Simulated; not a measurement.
A (100) slab of GaAs (F-43m (No. 216)), 7 planes, outer planes Ga (top) and Ga (bottom), with 7 atoms (Ga4As3) in a surface cell of A = 16.505 Å², as cut from the bulk:

```yaml
crystal:
  lattice:
    - [4.06260, 0.00000, 0.00000]
    - [0.00000, 4.06260, 0.00000]
    - [0.00000, 0.00000, 23.61808]
  atoms:
    - { symbol: Ga, position: [0.50000, 0.50000, 0.31755] }
    - { symbol: As, position: [0.50000, 0.00000, 0.37837] }
    - { symbol: Ga, position: [0.00000, 0.00000, 0.43918] }
    - { symbol: As, position: [0.00000, 0.50000, 0.50000] }
    - { symbol: Ga, position: [0.50000, 0.50000, 0.56082] }
    - { symbol: As, position: [0.50000, 0.00000, 0.62163] }
    - { symbol: Ga, position: [0.00000, 0.00000, 0.68245] }
```

The calculation used an electronic-structure code, DFT PBE, scalar-relativistic, plane waves, PAW. Plane waves to 420 eV, a k mesh through Γ of 9×9×1 on the computed 7-atom cell and Gaussian smearing (0.05 eV); no spin polarisation. The cell repeats along c with a dipole correction in the vacuum.

The relaxed slab holds 3 formula units of GaAs and 1 further Ga. Against those formula units in the bulk and the further Ga in its standard state it lies 2.641 eV higher. The formation energy of GaAs from the standard states is -0.705 eV a formula unit (uncorrected, no zero-point or thermal terms).

Task: Over what range can the chemical potential of Ga vary, and what is the surface energy at both ends?

Result: In contact with the bulk, μ(Ga) + μ(As) is fixed. With Δμ counted from the standard states, Δμ(Ga) ≤ 0 keeps elemental Ga from forming, and Δμ(As) ≤ 0 requires Δμ(Ga) ≥ ΔH = -0.705 eV. Other compounds of Ga and As can narrow this range. Then γ, the mean of both faces, = [2.641 eV − 1.00·Δμ(Ga)]/(2A). At the Ga-rich end (Δμ = 0): 2.641/(2 × 16.505) × 16.02 = 1.28 J/m². At the Ga-poor end: (2.641 + 0.705)/(2 × 16.505) × 16.02 = 1.62 J/m².

Task: How does its energy depend on growth conditions?

Result: It carries an excess of Ga, so its energy falls by 0.49 J/m² for each eV that μ(Ga) rises: Ga-rich conditions lower it; whether it appears depends on the other terminations.

Even at the Ga-rich limit the surface costs 1.28 J/m², so most of its energy comes from the termination itself and not from an unfavourable reservoir. The rise to 1.62 J/m² at the Ga-poor end merely reflects the price of supplying the excess Ga. As cut, the opposite faces are related by a fourfold rotoinversion, so their mean also describes a single face as long as relaxation keeps that equivalence.

The high cost probably stems from the broken Ga–As bonds. Each outer Ga atom is left with partly filled dangling orbitals, whereas a low-energy GaAs surface empties the Ga-derived dangling states and fills the As-derived ones. With only Ga exposed, there are no As dangling orbitals to take up these electrons. Real (100) surfaces relieve this by forming dimers and ordered vacancies, which the primitive surface cell excludes by its periodicity. The values therefore describe the ideal, unreconstructed termination and should lie above the energy of a reconstructed Ga-rich surface.

Timing: 5 of the runs behind this (inputs of 2 to 7 atoms) took 16 s to 6.2 min of wall time each (median 33 s), on one thread of Arm Neoverse V1 or Arm Neoverse V2 (where recorded). Among them: PBE cell relaxation (2 atoms), 33 s; PBE single point (7 atoms), 75 s; PBE relaxation (7 atoms), 6.2 min. Launch command of the longest: `dft run input.yaml --threads 1 --pin off --max-ram 2560MiB --backend cpu --events-out ev --progress --plain --runs-dir out`. This isn't a like-for-like benchmark. Some hosts were shared with other jobs. The program was a development build.
